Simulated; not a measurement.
**Response of GeAs to small distortions**

```
Ge As
1.0
    -1.85750    1.85750    2.91600
     1.85750   -1.85750    2.91600
     1.85750    1.85750   -2.91600
Ge As
1 1
Cartesian
  0.0000 0.0000 0.0000
  0.0000 0.0000 2.4144
```

Atom numbers follow the list: Ge1, As2.

The geometry is COD entry 1528444, unchecked; take it as a test cell.

The calculation used DFT, LDA, all-electron LAPW, scalar-relativistic.

Sampling and basis: a Γ-centred 14×14×14 k mesh, Fermi–Dirac smearing of 0.05 eV, basis error target 0.5 meV/atom, no spin polarisation.

The unchanged cell is at -1.78 GPa.

In a metal, stresses and small energies carry noise from the k mesh.

x, y and z are the Cartesian axes of the cell as listed; fractional coordinates follow a strain, and an engineering shear is twice the off-diagonal strain component.

(1) With this change (equal xy, yz and zx engineering shear strains of -2 %), what becomes of the energy and stress and forces?

(2) With this change (equal xy, yz and zx engineering shear strains of -1 %), what becomes of the energy and stress and forces?

(3) With this change (equal xy, yz and zx engineering shear strains of +1 %), what becomes of the energy and stress and forces?

With equal xy, yz and zx engineering shear strains of +2 %: energy change +2 meV/atom; stress change (xx, yy, zz, yz, xz, xy) 0.05, 0.05, 0.14, -0.41, -0.41, -0.88 GPa, compression positive; change of the force on As2 (-0.051, -0.051, -0.016) eV/Å.

Answers

(1) Energy change +2 meV/atom; stress change (xx, yy, zz, yz, xz, xy) 0.06, 0.06, 0.12, 0.54, 0.54, 0.94 GPa, compression positive; change of the force on As2 (0.038, 0.038, -0.021) eV/Å.

(2) Energy change under 1 meV/atom; stress change (xx, yy, zz, yz, xz, xy) 0.01, 0.01, 0.04, 0.25, 0.25, 0.42 GPa, compression positive; change of the force on As2 (0.022, 0.022, -0.007) eV/Å.

(3) Energy change under 1 meV/atom; stress change (xx, yy, zz, yz, xz, xy) 0.01, 0.01, 0.04, -0.20, -0.20, -0.38 GPa, compression positive; change of the force on As2 (-0.026, -0.026, -0.005) eV/Å.

Time and hardware: 5 timed runs behind this (inputs of 2 atoms) took 72 s to 6.2 min of wall time each (median 6 min), on one thread of Arm Neoverse V2 or Intel Xeon 6975P-C (Granite Rapids). Launch command: `dft run input.yaml --threads 1 --pin off --max-ram 3072MiB --backend cpu --events-out ev --progress --plain --runs-dir out`. The hosts were shared, and the program was a development build.
